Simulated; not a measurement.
## A series in volume per atom on Th

Results calculated with an electronic-structure code, not measured. Periodic Kohn-Sham DFT of a crystal at fixed atoms; pressure and stress are positive in compression; the energy is the free energy less that of spherical unpolarised free atoms; site moments are those in the method's own spheres, positive along +z.

Cell of the first row (space group Im-3m, No. 229):
```
Th
1.0
     -2.0134     2.0134     2.0134
      2.0134    -2.0134     2.0134
      2.0134     2.0134    -2.0134
Th
1
Direct
  0.00000 0.00000 0.00000
```

Settings of every row: method all-electron LAPW; functional PBE; relativity scalar; k mesh 11x11x11; filling fermi-dirac; smearing width 0.03 eV; basis error target 0.5 meV/atom; nucleus gaussian.

Atom start moment: 0 on all atoms.

Limits: no spin-orbit coupling on heavy atoms.

```csv
row,volume per atom (Å³),energy less free atoms (eV/atom),pressure (GPa)
1,32.648,-7.0698,0.278
2,33.672,?,?
3,34.713,-7.0499,-3.199
4,35.755,-7.0245,-4.612
5,36.796,-6.9904,-5.84
```

Question: what energy less free atoms and pressure should row 2 give?

Worked fit of energy less free atoms. Take u = (V_r/V)^(2/3) − 1 with V_r = 35.234 Å³ an atom, which is twice the finite (Eulerian) strain; such expansions in the strain, on which the Birch-Murnaghan equation of state is built, carry the rest volume and the bulk modulus. The shown rows have u = 0.05213, 0.00998, -0.00974, -0.0285. Least squares give energy less free atoms = −7.03833 − 1.2997 × u + 13.356 × u² eV/atom; a straight line predicts inner rows, each left out in turn, worse (root mean square 0.013 against 0.0002 eV/atom). The rows lie off it by 0.0000, 0.0001, -0.0001, 0.0000. Its lowest point lies at u = 0.0487, or V = 32.81 Å³ an atom, and the curvature there gives the bulk modulus at fixed shape and fractions, B = (4/9)(1 + u)² E″(u)/V = 63.8 GPa. The withheld row has u = 0.03069, so the fit gives −7.03833 − 1.2997 × (0.03069) + 13.356 × (0.03069)² = -7.0656 eV/atom.

The calculation gave -7.0656 eV/atom. The fit meets it to the printed digit.

Worked fit of pressure. Take u = (V_r/V)^(2/3) − 1 with V_r = 35.234 Å³ an atom, which is twice the finite (Eulerian) strain; such expansions in the strain, on which the Birch-Murnaghan equation of state is built, carry the rest volume and the bulk modulus. The shown rows have u = 0.05213, 0.00998, -0.00974, -0.0285. Least squares give pressure = −3.9311 + 71.821 × u + 171.04 × u² GPa; a straight line predicts inner rows, each left out in turn, worse (root mean square 0.17 against 0.0049 GPa). The rows lie off it by 0.000, -0.002, 0.002, -0.001. The pressure vanishes at u = 0.0490, or V = 32.79 Å³ an atom, and there the bulk modulus at fixed shape and fractions is B = −V dP/dV = (2/3)(1 + u) dP/du = 62 GPa. The withheld row has u = 0.03069, so the fit gives −3.9311 + 71.821 × (0.03069) + 171.04 × (0.03069)² = -1.566 GPa.

The calculation gave -1.569 GPa. The fit lies 0.003 GPa (0.049 % of the column's range) above it; its largest miss of a shown row is 0.002 GPa.

Run times: 5 timed runs behind this took 2.6 to 4.3 s of wall time each (median 3 s), on one thread (processor not recorded). The program was a development build.
